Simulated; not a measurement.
TlBiTe2, DFT, PBEsol, all-electron PAW with datasets made for the crystal, scalar-relativistic, run on 1 thread of Arm Neoverse V1 on a shared host.

The cell is the one relaxed in the Materials Project (mp-27438), not relaxed further here; entries there can be hypothetical. The listed cell was then made from it by scaling, straining or moving an atom.

Command: `dft run input.yaml --threads 1 --pin off --max-ram 4096MiB --backend cpu --events-out ev --progress --plain --runs-dir out`

```yaml
crystal:
  lattice:
    - [2.2456795105, 1.2965436699, 7.8561511902]
    - [-2.2456795105, 1.2965436699, 7.8561511902]
    - [0.0, -2.5930873398, 7.8561511902]
  atoms:
    - { symbol: Tl, position: [0.5, 0.5, 0.5] }
    - { symbol: Bi, position: [0.0, 0.0, 0.0] }
    - { symbol: Te, position: [0.74066475, 0.74066475, 0.74066475] }
    - { symbol: Te, position: [0.25933525, 0.25933525, 0.25933525] }
kpoints:
  mp_grid: { grid: [8, 8, 8] }
scf:
  occupations: { method: fermi_dirac, width: 0.03 }
hamiltonian:
  xc: pbesol
  pseudopotentials: { kind: all_electron, datasets: crystal }
output:
  forces: true
  stress: true
  eigenvalues: true
  efg: { contact_densities: true }
```

Question: How large is the problem that the program sets up?

Answer: 65 irreducible k-points, 1177 plane waves at Γ, 24 bands.

Question: Estimate the wall time and the peak memory.

Answer: 25 s of wall time for 9 SCF iterations, with a peak of 0.99 GiB. Times on shared machines scatter by tens of per cent.

Question: And the same cell and mesh by LAPW (all electrons), asked for forces, stress, eigenvalues, on the same hardware?

Answer: 110 s, peak memory 1 GiB.

Question: And the same cell and mesh by frozen-core PAW, asked for forces, stress, eigenvalues, efg, write_density, write_potential, elf, on the same hardware?

Answer: 28 s, peak memory 0.64 GiB.
